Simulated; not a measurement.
Runs of the program on NbRu. Symmetry: Pm-3m, No. 221, cubic system. Conventional cell: a = 3.184 Å, b = 3.184 Å, c = 3.184 Å, α = 90.00°, β = 90.00°, γ = 90.00°. Around Ru (site symmetry m-3m) lie 8 Nb at 2.76 Å. Around Nb (site symmetry m-3m) lie 8 Ru at 2.76 Å.

```tsv
task	level	U	cutoff (eV)	smearing	gap on the mesh (eV)	pressure (GPa)
density of states	PBEsol+U	Nb d U = 6.2 eV, Ru d U = 7 eV	247	gaussian 0.05 eV	none	-4.1
density of states	revPBE+D3(BJ)+U	Nb d U = 6 eV, Ru d U = 3 eV	248	methfessel-paxton 0.2 eV	none	-9.8
single point	LDA	-	247	gaussian 0.05 eV	none	(a)
single point	RPBE	-	248	gaussian 0.05 eV	none	1.2
```

Alike in all rows: potentials or basis all-electron LAPW, scalar-relativistic; no spin polarisation; cell as given; k mesh 8 × 8 × 8; basis error allowed 0.001 eV/atom.

Fill in the values left out.

(a) -14.3.

Caveats: U is the effective U less J, on atomic orbitals that reach past the spheres (some runs); U without spin polarisation on a metal has little footing (some runs); the U is typed as a test and isn't derived for this compound (some runs); pairwise dispersion overbinds metals, which lowers pressure and volume (some runs).

A k mesh can miss the band edges, and the runs leave out spin-orbit coupling on Nb, Ru.

A gap of «none» marks a metal or a gap under the smearing width.

Run times: 4 timed runs behind this (inputs of 2 atoms) took 20 to 43 s of wall time each, on one thread of Intel Xeon Platinum 8259CL (Skylake/Cascade Lake). For example: LDA single point, 20 s; RPBE single point, 21 s. This isn't a like-for-like benchmark. The hosts were shared, and the program was a development build.
